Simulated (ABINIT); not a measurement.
# TiPd (Pm-3m) in ABINIT: settings compared, part 2 of 2

ABINIT 10.8.3 (patched build).

## Step 4: Band structure, PBEsol

The input, run.abi:

```
ndtset 2

pp_dirpath "./"
pseudos "Pd.upf, Ti.upf"

acell 6.0093290763 6.0093290763 6.0093290763
rprim
     1.0000000000     0.0000000000     0.0000000000
     0.0000000000     1.0000000000     0.0000000000
     0.0000000000     0.0000000000     1.0000000000
ntypat 2
znucl 46 22
natom 2
typat 1 2
xred
     0.0000000000     0.0000000000     0.0000000000
     0.5000000000     0.5000000000     0.5000000000

ecut 42.0

ixc -116133

occopt 3
tsmear 0.00183747

nstep 100

iomode 3
prtwf 0
prteig 0
prtebands 0
prtden1 1

kptopt1 1
ngkpt1 8 8 8
nshiftk1 1
shiftk1 0.0 0.0 0.0
nband1 19
tolvrs1 1.0e-10

iscf2 -2
getden2 1
nband2 25
nbdbuf2 4
tolwfr2 1.0e-11
kptopt2 -5
ndivsm2 5
prteig2 1
kptbounds2
     0.0000000000     0.0000000000     0.0000000000
     0.0000000000     0.5000000000     0.0000000000
     0.5000000000     0.5000000000     0.0000000000
     0.0000000000     0.0000000000     0.0000000000
     0.5000000000     0.5000000000     0.5000000000
     0.0000000000     0.5000000000     0.0000000000
```

Potentials or basis: PseudoDojo NC SR PBEsol v0.4 stringent.

Started as:

```
$ abinit run.abi > log 2>&1
```

run.abo:

```text
.Version 10.8.3 of ABINIT
 DATASET    1 : space group Pm -3 m (#221); Bravais cP (primitive cubic)
================================================================================
 Values of the parameters that define the memory need for DATASET  1.
     intxc =       0    ionmov =       0      iscf =       7    lmnmax =       6
     lnmax =       6     mgfft =      36  mpssoang =       3    mqgrid =    3001
     natom =       2  nloc_mem =       1    nspden =       1   nspinor =       1
    nsppol =       1      nsym =      48    n1xccc =    2501    ntypat =       2
    occopt =       3   xclevel =       2
       mpw =        2857          nfft =       46656          nkpt =          35
================================================================================
================================================================================

 DATASET    2 : space group Pm -3 m (#221); Bravais cP (primitive cubic)
================================================================================
 Values of the parameters that define the memory need for DATASET  2.
     intxc =       0    ionmov =       0      iscf =      -2    lmnmax =       6
     lnmax =       6     mgfft =      36  mpssoang =       3    mqgrid =    3001
     natom =       2  nloc_mem =       1    nspden =       1   nspinor =       1
    nsppol =       1      nsym =      48    n1xccc =    2501    ntypat =       2
    occopt =       3   xclevel =       2
       mpw =        2849          nfft =       46656          nkpt =          34
================================================================================
================================================================================

--------------------------------------------------------------------------------
------------- Echo of variables that govern the present computation ------------
--------------------------------------------------------------------------------
 -outvars: echo values of preprocessed input variables --------
            acell      6.0093290763E+00  6.0093290763E+00  6.0093290763E+00 Bohr
[... 617 lines left out ...]

 Mean square residual over all n,k,spin=   46.397E-13; max=  99.978E-13
 reduced coordinates (array xred) for    2 atoms
       0.000000000000      0.000000000000      0.000000000000
       0.500000000000      0.500000000000      0.500000000000

 cartesian coordinates (angstrom) at end:
    1      0.00000000000000     0.00000000000000     0.00000000000000
    2      1.58999999891869     1.58999999891869     1.58999999891869
 length scales=  6.009329076300  6.009329076300  6.009329076300 bohr
              =  3.179999997837  3.179999997837  3.179999997837 angstroms
 Eigenvalues (hartree) for nkpt=  34  k points:
 kpt#   1, nband= 25, wtk=  1.00000, kpt=  0.0000  0.0000  0.0000 (reduced coord)
  -2.69531   -1.67725   -1.43592   -1.43592   -1.43592   -0.80488   -0.80488   -0.80488
   0.15956    0.24185    0.24185    0.31889    0.31889    0.31889    0.44547    0.44547
   0.50713    0.50713    0.50713    0.72017    0.72017    0.72017    0.98196    0.98200
   1.04571
 kpt#   2, nband= 25, wtk=  1.00000, kpt=  0.0000  0.1000  0.0000 (reduced coord)
  -2.69530   -1.67721   -1.43606   -1.43591   -1.43591   -0.80545   -0.80485   -0.80485
   0.16618    0.24431    0.24565    0.31775    0.31775    0.32012    0.44157    0.44684
   0.49846    0.49846    0.50516    0.69040    0.73698    0.73698    0.98181    0.99058
   1.06875
 kpt#   3, nband= 25, wtk=  1.00000, kpt=  0.0000  0.2000  0.0000 (reduced coord)
  -2.69528   -1.67711   -1.43641   -1.43587   -1.43587   -0.80696   -0.80478   -0.80478
   0.18510    0.25122    0.25614    0.31485    0.31485    0.32346    0.43087    0.44911
   0.47944    0.47944    0.49989    0.62973    0.78028    0.78028    0.98161    0.98807
   1.04289
 kpt#   4, nband= 25, wtk=  1.00000, kpt=  0.0000  0.3000  0.0000 (reduced coord)
  -2.69525   -1.67698   -1.43685   -1.43582   -1.43582   -0.80881   -0.80469   -0.80469
[... 139 lines left out ...]
  -2.69519   -1.67662   -1.43735   -1.43606   -1.43604   -0.81049   -0.80554   -0.80544
   0.26474    0.26957    0.28074    0.29400    0.31156    0.35170    0.39871    0.42418
   0.44109    0.48928    0.49294    0.53829    0.84741    0.86762    0.88399    0.88882
   1.08491
 kpt#  33, nband= 25, wtk=  1.00000, kpt=  0.0714  0.5000  0.0714 (reduced coord)
  -2.69522   -1.67678   -1.43735   -1.43585   -1.43584   -0.81075   -0.80484   -0.80481
   0.25453    0.27598    0.28394    0.30337    0.32631    0.32773    0.40428    0.40540
   0.44243    0.45734    0.48764    0.53460    0.90611    0.91925    0.93902    0.93980
   1.03915
 kpt#  34, nband= 25, wtk=  1.00000, kpt=  0.0000  0.5000  0.0000 (reduced coord)
  -2.69522   -1.67684   -1.43734   -1.43577   -1.43577   -0.81086   -0.80459   -0.80459
   0.25103    0.27447    0.30035    0.30774    0.30774    0.33321    0.39773    0.40824
   0.44259    0.44259    0.48517    0.53425    0.96179    0.96179    0.98365    0.98817
   0.99566

== END DATASET(S) ==============================================================
================================================================================

 -outvars: echo values of variables after computation  --------
            acell      6.0093290763E+00  6.0093290763E+00  6.0093290763E+00 Bohr
           etotal1    -1.9419705751E+02
            fcart1    -0.0000000000E+00 -0.0000000000E+00 -0.0000000000E+00
                      -0.0000000000E+00 -0.0000000000E+00 -0.0000000000E+00
           strten1     2.3501831613E-04  2.3501831613E-04  2.3501831613E-04
                       0.0000000000E+00  0.0000000000E+00  0.0000000000E+00
           xangst      0.0000000000E+00  0.0000000000E+00  0.0000000000E+00
                       1.5899999989E+00  1.5899999989E+00  1.5899999989E+00
             xred      0.0000000000E+00  0.0000000000E+00  0.0000000000E+00
                       5.0000000000E-01  5.0000000000E-01  5.0000000000E-01
 Calculation completed.
```

Hardware: 1 thread of Arm Neoverse V1, shared host.

What came out:

```yaml
Free_energy: -5284.3711 eV
Pressure: -6.9 GPa
Band_gap_on_the_k_mesh: none (metal or under the smearing width)
Valence_electrons_inside_the_program's_atomic_spheres: Pd 15.22; Ti 9.41
```

Levels at the corners of the path, in eV from the Fermi level:
```csv
point,band 11,band 12,band 13,band 14,band 15,band 16,band 17,band 18,band 19,band 20
Γ,-5.06,-2.97,-2.97,-2.97,0.48,0.48,2.16,2.16,2.16,7.95
X,-3.47,-3.27,-3.27,-2.58,-0.82,-0.54,0.40,0.40,1.56,2.89
M,-3.90,-3.90,-1.88,-0.70,0.48,0.48,0.90,2.19,2.19,2.29
Γ,-5.06,-2.97,-2.97,-2.97,0.48,0.48,2.16,2.16,2.16,7.95
R,-4.32,-1.84,-1.84,-1.66,-1.66,-1.66,2.35,2.35,6.74,8.17
X,-3.47,-3.27,-3.27,-2.58,-0.82,-0.54,0.40,0.40,1.56,2.89
```
